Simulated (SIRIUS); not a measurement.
Runs of SIRIUS 7.10.0 on InTe. The structure is cubic, space group Fm-3m (No. 225). Conventional cell: a = 6.160 Å, b = 6.160 Å, c = 6.160 Å, α = 90.00°, β = 90.00°, γ = 90.00°. Te (site symmetry m-3m) has 6 In at 3.08 Å as nearest neighbours. In (site symmetry m-3m) is surrounded by 6 Te at 3.08 Å. 

| task | level | potentials or basis | spin | cell | k mesh | cutoff (eV) | smearing | energy tol | density tol | mixer | mixing beta | max scf | other keys | mesh quality | gap on the mesh (eV) | pressure (GPa) | moment (μB) |
| --- | --- | --- | --- | --- | --- | --- | --- | --- | --- | --- | --- | --- | --- | --- | --- | --- | --- |
| single point | PBE+D3(BJ) | in-house norm-conserving set, PBE (scalar relativistic) | collinear, ferromagnetic start | cell strained at random at fixed volume | 4 × 4 × 4 | 1127 | methfessel-paxton 0.01 eV | 1e-08 Ha | 1e-06 | anderson | 0.5 | 100 | - | coarse | none | 0.3 | 0.00 |
| single point | PBE | GBRV 1.5 PBE (ultrasoft) | collinear, ferromagnetic start | volume scaled by 0.88 | 8 × 8 × 8 | 557 | fermi-dirac 0.2 eV | 1e-08 Ha | 1e-06 | anderson | 0.9 | 100 | iterative_solver.locking = no; mixer.beta = 0.9 | not flagged | none | 11.5 | 0.00 |
| single point | RGE2 | PseudoDojo 0.4 PBEsol stringent (scalar relativistic) | off | as given | 8 × 8 × 8 | 1388 | fermi-dirac 0.1 eV | 1e-08 Ha | 1e-06 | anderson | 0.7 | 100 | - | not flagged | none | 1.1 | - |
| single point | PBE | PseudoDojo 0.4.1 PBE standard (scalar relativistic) | off | as given | 8 × 8 × 8 | 1102 | fermi-dirac 0.05 eV | 1e-08 Ha | 1e-06 | anderson | 0.7 | 100 | - | not flagged | none | (a) | - |

Task: Fill in the values left out.

Result: (a) 3.0.

Caveats: some runs use coarse meshes; pairwise dispersion overbinds metals, which lowers pressure and volume (some runs); the potentials were made for another functional, which shifts forces and pressure (some runs).

A k mesh can miss the band edges, and the runs leave out spin-orbit coupling on In, Te.

A gap of «none» marks a metal or a gap under the smearing width.

The runs don't all hold the same shells in valence.

Wall times with 2 atoms in the input: PBE single point (2 runs), 96 s to 2.1 min each; RGE2 single point, 3.1 min; PBE+D3(BJ) single point, 9.6 min. They ran on one thread of Arm Neoverse V1 or Arm Neoverse V2. The times give a sense of scale, and aren't a controlled comparison. The hosts were shared with other jobs.
